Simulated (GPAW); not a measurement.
# Si (Fd-3m) in GPAW: further runs

The runs below take Si through single point, relaxation of cell and atoms, with LDA, PBEsol.

All numbers are computed with GPAW 26.7.0; they aren't measurements. Logs are shortened: lines on timing, memory, paths and dates and some standing lists are left out, and cuts for length are marked. The log counts tension as positive stress, the text compression.

## (1) Starting point

The structure is cubic, space group Fd-3m (No. 227). Conventional cell: a = 5.444 Å, b = 5.444 Å, c = 5.444 Å, α = 90.00°, β = 90.00°, γ = 90.00°. Si (site symmetry -43m) is surrounded by 4 Si at 2.36 Å.

## (2) Single point, LDA

run.py reads:

```python
from ase import Atoms
from ase.dft.bandgap import bandgap
from ase.io import write
from ase.units import GPa
from gpaw import GPAW, PW

atoms = Atoms(['Si', 'Si'],
              cell=[[0.0, 2.7218511865, 2.7218511865],
                    [2.7218511865, 0.0, 2.7218511865],
                    [2.7218511865, 2.7218511865, 0.0]],
              scaled_positions=[[0.5, 0.5, 0.5],
                                [0.75, 0.75, 0.75]],
              pbc=True)

calc = GPAW(mode=PW(400),
            xc='LDA',
            kpts={'size': (7, 7, 7), 'gamma': True},
            occupations={'name': 'fermi-dirac', 'width': 0.05},
            nbands=11,
            maxiter=120,
            txt='gpaw.txt')
atoms.calc = calc
energy = atoms.get_potential_energy()
forces = atoms.get_forces()
stress = atoms.get_stress()
calc.write('gs.gpw')
write('result.traj', atoms)
print(f'Energy: {energy:.6f} eV')
print('Forces (eV/A):')
print(forces.round(4))
print('Stress (GPa):', (stress / GPa).round(3))
print('Fermi level:', round(calc.get_fermi_level(), 4), 'eV')
print(f'Gap: {bandgap(calc)[0]:.4f} eV, direct: {bandgap(calc, direct=True)[0]:.4f} eV')
```

Potentials or basis: the program's PAW data sets (release 1.2.1) made for this functional, pw.

Run with:

```sh
> OMP_NUM_THREADS=1 python run.py
```

gpaw.txt:

```text
__  _  _
 | _ |_)|_||  |
 |__||  | ||/\| - 26.7.0

Input parameters:
  mode=PW(ecut=400.0),
  kpts=MonkhorstPack(size=(7, 7, 7), gamma=True),
  maxiter=120,
  nbands=11,
  occupations=Occupations(name='fermi-dirac', width=0.05),
  xc=XC(name='LDA')

Diagonalizing LCAO Hamiltonian
Converting LCAO to pw mode

           Si

       Si

Atoms  # Å, Bohr magnetons
|   | symbol |        x |        y |        z |    initial magnetic moments |
|---|--------|----------|----------|----------|-----------------------------|
| 0 |     Si | 2.721851 | 2.721851 | 2.721851 | ( 0.0000,  0.0000,  0.0000) |
| 1 |     Si | 4.082777 | 4.082777 | 4.082777 | ( 0.0000,  0.0000,  0.0000) |

Unit cell  # Å
| periodic |        x |        y |        z |  lengths |    angles |
|----------|----------|----------|----------|----------|-----------|
|      yes | 0.000000 | 2.721851 | 2.721851 | 3.849279 | 60.000000 |
|      yes | 2.721851 | 0.000000 | 2.721851 | 3.849279 | 60.000000 |
|      yes | 2.721851 | 2.721851 | 0.000000 | 3.849279 | 60.000000 |

Number of symmetries: 24
Symmetry operations  # r_c * U_cc + t_c -> r_c
|    | kind |            matrix            |
|----|------|------------------------------|
|  0 |  E   |  1, 0, 0,  0, 1, 0,  0, 0, 1 |
|  1 |  σ   |  1, 0, 0,  0, 0, 1,  0, 1, 0 |
|  2 |  σ   |  1, 0,-1,  0, 1,-1,  0, 0,-1 |
|  3 |  C3  |  1, 0,-1,  0, 0,-1,  0, 1,-1 |
|  4 |  C3  |  1,-1, 0,  0,-1, 1,  0,-1, 0 |
|  5 |  σ   |  1,-1, 0,  0,-1, 0,  0,-1, 1 |
|  6 |  σ   |  0, 1, 0,  1, 0, 0,  0, 0, 1 |
|  7 |  C3  |  0, 1, 0,  0, 0, 1,  1, 0, 0 |
|  8 |  C2  |  0, 1,-1,  1, 0,-1,  0, 0,-1 |
|  9 |  S4  |  0, 1,-1,  0, 0,-1,  1, 0,-1 |
| 10 |  C3  |  0, 0, 1,  1, 0, 0,  0, 1, 0 |
| 11 |  σ   |  0, 0, 1,  0, 1, 0,  1, 0, 0 |
| 12 |  S4  |  0, 0,-1,  1, 0,-1,  0, 1,-1 |
| 13 |  C3  |  0, 0,-1,  0, 1,-1,  1, 0,-1 |
| 14 |  S4  |  0,-1, 1,  1,-1, 0,  0,-1, 0 |
| 15 |  C2  |  0,-1, 1,  0,-1, 0,  1,-1, 0 |
| 16 |  C3  |  0,-1, 0,  1,-1, 0,  0,-1, 1 |
| 17 |  S4  |  0,-1, 0,  0,-1, 1,  1,-1, 0 |
| 18 |  S4  | -1, 1, 0, -1, 0, 1, -1, 0, 0 |
| 19 |  C3  | -1, 1, 0, -1, 0, 0, -1, 0, 1 |
| 20 |  C3  | -1, 0, 1, -1, 1, 0, -1, 0, 0 |
| 21 |  S4  | -1, 0, 1, -1, 0, 0, -1, 1, 0 |
| 22 |  σ   | -1, 0, 0, -1, 1, 0, -1, 0, 1 |
| 23 |  C2  | -1, 0, 0, -1, 0, 1, -1, 1, 0 |

BZ-sampling:
  Number of BZ points: 343
  Number of IBZ points: 20

  Monkhorst-Pack size: [7, 7, 7]
  Monkhorst-Pack shift: [0, 0, 0]

K-points  # in reciprocal-cell coordinates
|     |                                coordinates |     weight |
|-----|--------------------------------------------|------------|
|   0 | (  0.00000000,   0.00000000,   0.00000000) | 0.00291545 |
|   1 | (  0.14285714,   0.14285714,   0.00000000) | 0.01749271 |
|   2 | (  0.14285714,   0.14285714,   0.14285714) | 0.02332362 |
|   3 | (  0.28571429,   0.14285714,   0.14285714) | 0.03498542 |
|   4 | (  0.28571429,   0.28571429,   0.00000000) | 0.01749271 |
|   5 | (  0.28571429,   0.28571429,   0.14285714) | 0.06997085 |
|   6 | (  0.28571429,   0.28571429,   0.28571429) | 0.02332362 |
|   7 | (  0.42857143,  -0.28571429,  -0.28571429) | 0.03498542 |
|   8 | (  0.42857143,   0.28571429,  -0.42857143) | 0.13994169 |
|   9 | (  0.42857143,   0.28571429,  -0.28571429) | 0.06997085 |
| ... |                                            |            |
|  19 | (  0.42857143,   0.42857143,   0.42857143) | 0.02332362 |

Plane wave coefficients: 748
Cutoff: 400.0 eV

Spin-components: 1 (collinear spins)
Bands:           11
Projectors:      10
Spin-degeneracy: 2
Datatype:        complex128

Parallelization:
  kpt:    1
  domain: 1
  band:   1

Density:
  Valence electrons: 8.0
  Components: 1
  Grid points: [18 18 18]
  Charge: 0.0  # |e|

Potential:
  Grid points: [18 18 18]

species:
  Si:
    name:    Silicon
    Z:       14.0
    valence: 4
    core:    10
    charge:  0.0  # [|e|]
    compensation charges:
      type: gauss
      rc: 0.33  # [Å]
      lmax: 2
    cutoffs:
      filter: 1.86  # [Å]
      core: 2.06  # [Å]
    projectors
    | kind |    occ | energy [eV] | rcut [Å] |
    |------|--------|-------------|----------|
    |   3s |  2.000 |     -10.878 |    1.058 |
    |   3p |  2.000 |      -4.162 |    1.058 |
    |    s |        |      16.334 |    1.058 |
    |    p |        |      23.049 |    1.058 |
    |    d |        |       0.000 |    1.058 |

    Using partial waves for Si as LCAO basis

Reference energy: -15717.426366  # eV

eigensolver:
  PPCG
  Converge bands: occupied
  niter=2

density mixing:
  MSR1-Mixer
  Pratt-step length: 0.05
  Maximum mixing coefficient: 0.75
  Old densities: 10
  SVD Regularization: 0.005
  Good broyden scale: 1.0
  Trust region scale: 1.0
  Backstep threshold: 4.0
  History deletion threshold: 6.0
  Fourier metric: weight=20.0, sigma=0.015

occupation numbers:
  Fermi-Dirac:
    width: 0.0500  # eV

poisson solver:
  ecut: 3200.0  # eV

xc functional:
  name: None

convergence criteria:
- Maximum [total energy] change in last 3 cyles: 0.0005 eV / valence electron
- Maximum integral of absolute [dens]ity change: 0.0001 electrons / valence electron
- Maximum integral of absolute [eigenst]ate change: 4e-08 eV^2 / valence electron
maximum number of iterations: 120

SCF iterations
|iter     | |      energy | eigst |  dens |
|---------|-|-------------|-------|-------|
|iter:   1| |  -12.048915 | -0.06 |       |
|iter:   2| |  -12.029553 | -2.54 | -0.80 |
|iter:   3| |  -11.874111 | -2.23 | -0.83 |
|iter:   4| |  -11.871454 | -3.27 | -1.48 |
|iter:   5| |  -11.871512c| -5.06 | -2.27 |
|iter:   6| |  -11.871515c| -6.61 | -3.27 |
|iter:   7| |  -11.871515c| -7.95c| -3.72 |
|iter:   8| |  -11.871515c| -8.74c| -5.13c|

Converged in 8 steps
Energy contributions relative to reference atoms: (reference = -15717.426366)

Energy contributions:
  Kinetic:          14.846685
  Coulomb:         -13.132585
  Zero:             -0.019596
  External:          0.000000
  Xc:              -13.565961
  Entropy:          -0.000116
  Spinorbit:         0.000000
  ----------------------------
  Free energy:     -11.871573
  Extrapolated:    -11.871515

dipole moment: (3.534580, 3.534580, 3.534580)  # |e|*Ang

Fermi level: 5.294
Eigenvalues  # (at kpt = [0.000, 0.000, 0.000])
| band index |      eig [eV] | occ [0-2] |
|------------|---------------|-----------|
|          0 |        -6.849 |     2.000 |
|          1 |         5.070 |     1.978 |
|          2 |         5.070 |     1.978 |
|          3 |         5.070 |     1.978 |
|          4 |         7.595 |     0.000 |
|          5 |         7.595 |     0.000 |
|          6 |         7.595 |     0.000 |
|          7 |         8.187 |     0.000 |
|          8 |        12.731 |     0.000 |
|          9 |        12.801 |     0.000 |
|         10 |        12.801 |     0.000 |

Gap: 0.483 eV
Transition (v -> c):
  (s=0, k=0, n=3, [0.00, 0.00, 0.00]) -> (s=0, k=16, n=4, [0.43, 0.43, 0.00])
Direct/indirect transitions are different
Direct gap: 2.525 eV
Transition at: (s=0, k=0, n=3, [0.00, 0.00, 0.00])

Forces  # eV/Ang
|        x |        y |        z |
|----------|----------|----------|
| -0.00000 | -0.00000 |  0.00000 |  # Si   0
| -0.00000 |  0.00000 | -0.00000 |  # Si   1

Stress tensor  # eV/Ang^3
|         x |         y |        z |
|-----------|-----------|----------|
|  0.011827 | -0.000000 | 0.000000 |
| -0.000000 |  0.011827 | 0.000000 |
|  0.000000 |  0.000000 | 0.011827 |

# Writing to gs.gpw (mode='')
```

Wall time 9.7 s (1 thread of Intel Xeon at 2.50GHz (Skylake/Cascade Lake), shared host); peak memory 0.12 GiB.

These settings aren't checked as converged: the numbers below hold their error.

What came out:

```yaml
Free_energy: -11.8716 eV
Pressure: -1.9 GPa
Band_gap_on_the_k_mesh: 0.48 eV, indirect (least direct gap 2.52 eV)
```

Caveat: the cutoff is short for stress and forces, so pressures can be off by a GPa or more; an odd mesh through Γ misses points on the zone boundary, where band edges often lie.

## (3) Relaxation of cell and atoms, PBEsol

run.py reads:

```python
from ase import Atoms
from ase.filters import FrechetCellFilter
from ase.io import write
from ase.optimize import BFGS
from gpaw import GPAW, PW, setup_paths

setup_paths.insert(0, '.')

atoms = Atoms(['Si', 'Si'],
              cell=[[0.0, 2.7218511865, 2.7218511865],
                    [2.7218511865, 0.0, 2.7218511865],
                    [2.7218511865, 2.7218511865, 0.0]],
              scaled_positions=[[0.5, 0.5, 0.5],
                                [0.75, 0.75, 0.75]],
              pbc=True)

calc = GPAW(mode=PW(600),
            xc='PBEsol',
            kpts={'size': (8, 8, 8), 'gamma': True},
            occupations={'name': 'fermi-dirac', 'width': 0.05},
            nbands=11,
            convergence={'density': 1e-05, 'forces': 0.0001},
            maxiter=150,
            txt='gpaw.txt')
atoms.calc = calc
opt = BFGS(FrechetCellFilter(atoms), trajectory='relax.traj', logfile='-')
done = opt.run(fmax=0.02, steps=60)
calc.write('gs.gpw')
write('result.traj', atoms)
print('Converged:', done)
print('Cell:', atoms.cell.cellpar().round(4))
print('Volume:', round(atoms.get_volume(), 4))
print(atoms.get_scaled_positions().round(5))
```

Potentials or basis: PAW data sets generated in the run's folder for this functional, pw.

Run with:

```sh
> gpaw-setup -f PBEsol Si
> OMP_NUM_THREADS=1 python run.py
```

It took 22 s on 1 thread of Arm Neoverse V2, shared host; peak memory 0.16 GiB.

It converged, with:

- Free energy: -11.4760 eV
- Relaxed volume: 20.11 Å³/atom
- Relaxed cell: a = 3.846 Å, b = 3.846 Å, c = 3.846 Å, α = 60.00°, β = 60.00°, γ = 60.00°
- Space group after relaxing (to 0.05 Å): Fd-3m (No. 227)
- Energy gained by relaxing: 0.0 meV/atom
- Ionic steps: 3
- Pressure after relaxing: 0.0 GPa
- Band gap on the k mesh: 0.52 eV, indirect (least direct gap 2.52 eV)

Final structure:
```
Si
1.0
     0.00000    2.71926    2.71926
     2.71926    0.00000    2.71926
     2.71926    2.71926    0.00000
Si
2
Direct
  0.50000 0.50000 0.50000
  0.75000 0.75000 0.75000
```

Levels at points of the mesh, in eV from the valence-band top:
```tsv
k point	band 1	band 2	band 3	band 4	band 5	band 6	band 7
(0.00, 0.00, 0.00)	-11.96	0.00	0.00	0.00	2.52	2.52	2.52
(0.50, 0.50, 0.00)	-7.82	-7.82	-2.86	-2.86	0.60	0.60	10.03
(0.50, 0.50, 0.50)	-9.62	-7.00	-1.20	-1.20	1.45	3.28	3.28
```

Caveat: the real-space grid changes only in steps as the cell moves. As with any semilocal functional, this PBEsol gap is likely too small.

## (4) Relaxation of cell and atoms, PBEsol, target pressure 2 GPa, at which the enthalpy is minimised

Edit run.py of step 3 so:

```diff
@@ -4,2 +4,3 @@
 from ase.optimize import BFGS
+from ase.units import GPa
 from gpaw import GPAW, PW, setup_paths
@@ -25,3 +26,3 @@
 atoms.calc = calc
-opt = BFGS(FrechetCellFilter(atoms), trajectory='relax.traj', logfile='-')
+opt = BFGS(FrechetCellFilter(atoms, scalar_pressure=2 * GPa), trajectory='relax.traj', logfile='-')
 done = opt.run(fmax=0.02, steps=60)
```

Run with:

```sh
> gpaw-setup -f PBEsol Si
> OMP_NUM_THREADS=1 python run.py
```

Run time: 23 s. Hardware: 1 thread of Arm Neoverse V2, shared host; peak memory 0.16 GiB.

Results (log left out):

```
Free energy                                            : -11.4707 eV
Relaxed volume                                         : 19.69 Å³/atom
Relaxed cell                                           : a = 3.819 Å, b = 3.819 Å, c = 3.819 Å, α = 60.00°, β = 60.00°, γ = 60.00°
Space group after relaxing (to 0.05 Å)                 : Fd-3m (No. 227)
Energy change on relaxing (the enthalpy is what falls) : +2.6 meV/atom
Ionic steps                                            : 3
Pressure after relaxing                                : 2.0 GPa
Band gap on the k mesh                                 : 0.48 eV, indirect (least direct gap 2.53 eV)
```

Step by step:
```
step  energy change (eV)  largest force (eV/Å)  pressure (GPa)  volume (Å³)
   1              0.0000                0.0000           -0.27        40.33
   2              0.0000                0.0000            0.31        40.08
   3              0.0051                0.0000            2.04        39.39
```

Final structure:
```xyz
2
Lattice="0.0000 2.7004 2.7004 2.7004 0.0000 2.7004 2.7004 2.7004 0.0000" Properties=species:S:1:pos:R:3 pbc="T T T"
Si    2.7004    2.7004    2.7004
Si    4.0507    4.0507    4.0507
```

Levels at points of the mesh, in eV from the valence-band top:
```csv
k point,band 1,band 2,band 3,band 4,band 5,band 6,band 7
"(0.00, 0.00, 0.00)",-12.11,0.00,0.00,0.00,2.53,2.53,2.53
"(0.50, 0.50, 0.00)",-7.89,-7.89,-2.92,-2.92,0.56,0.56,10.21
"(0.50, 0.50, 0.50)",-9.71,-7.10,-1.22,-1.22,1.52,3.27,3.27
```

Caveat: the real-space grid changes only in steps as the cell moves.
